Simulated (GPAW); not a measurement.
Set up this calculation in GPAW 26.7.0, as an ASE script.

```
Task                : single point
Functional          : PBE
Potentials or basis : GPAW PAW data sets (gpaw-data 1.2.1)
Cutoff              : 600 eV
Basis               : pw
k mesh              : 9 × 9 × 5
Occupations         : gaussian, width 0.018 eV
Spin                : no spin polarisation
Maxiter             : 150
```

Crystal: TiS2.

```xyz
3
Lattice="3.4120 0.0000 0.0000 -1.7060 2.9549 0.0000 0.0000 0.0000 5.6950" Properties=species:S:1:pos:R:3 pbc="T T T"
Ti    0.0000    0.0000    0.0000
S     1.7060    0.9850    4.2713
S     0.0000    1.9699    1.4238
```

These files were run (other wordings do the same):

run.py

```python
from ase import Atoms
from ase.dft.bandgap import bandgap
from ase.io import write
from ase.units import GPa
from gpaw import GPAW, PW

atoms = Atoms(['Ti', 'S', 'S'],
              cell=[[3.412, 0.0, 0.0],
                    [-1.706, 2.9548786777, 0.0],
                    [0.0, 0.0, 5.695]],
              scaled_positions=[[0.0, 0.0, 0.0],
                                [0.6666666667, 0.3333333333, 0.75],
                                [0.3333333333, 0.6666666667, 0.25]],
              pbc=True)

calc = GPAW(mode=PW(600),
            xc='PBE',
            kpts={'size': (9, 9, 5), 'gamma': True},
            occupations={'name': 'methfessel-paxton', 'order': 0, 'width': 0.018000000000000002},
            nbands=24,
            convergence={'density': 1e-05, 'energy': 1e-05},
            maxiter=150,
            txt='gpaw.txt')
atoms.calc = calc
energy = atoms.get_potential_energy()
forces = atoms.get_forces()
stress = atoms.get_stress()
calc.write('gs.gpw')
write('result.traj', atoms)
print(f'Energy: {energy:.6f} eV')
print('Forces (eV/A):')
print(forces.round(4))
print('Stress (GPa):', (stress / GPa).round(3))
print('Fermi level:', round(calc.get_fermi_level(), 4), 'eV')
print(f'Gap: {bandgap(calc)[0]:.4f} eV, direct: {bandgap(calc, direct=True)[0]:.4f} eV')
```

Potentials or basis: GPAW PAW data sets (gpaw-data 1.2.1), pw.

Run with:

```console
$ OMP_NUM_THREADS=1 python run.py
```

Results of the run:

```json
{"Pressure": "0.4 GPa", "Largest force": "0.095 eV/Å", "Band gap on the k mesh": "none (metal or under the smearing width)"}
```

It took 44 s on 1 thread of Arm Neoverse V1 (shared host), peak memory 0.2 GiB.
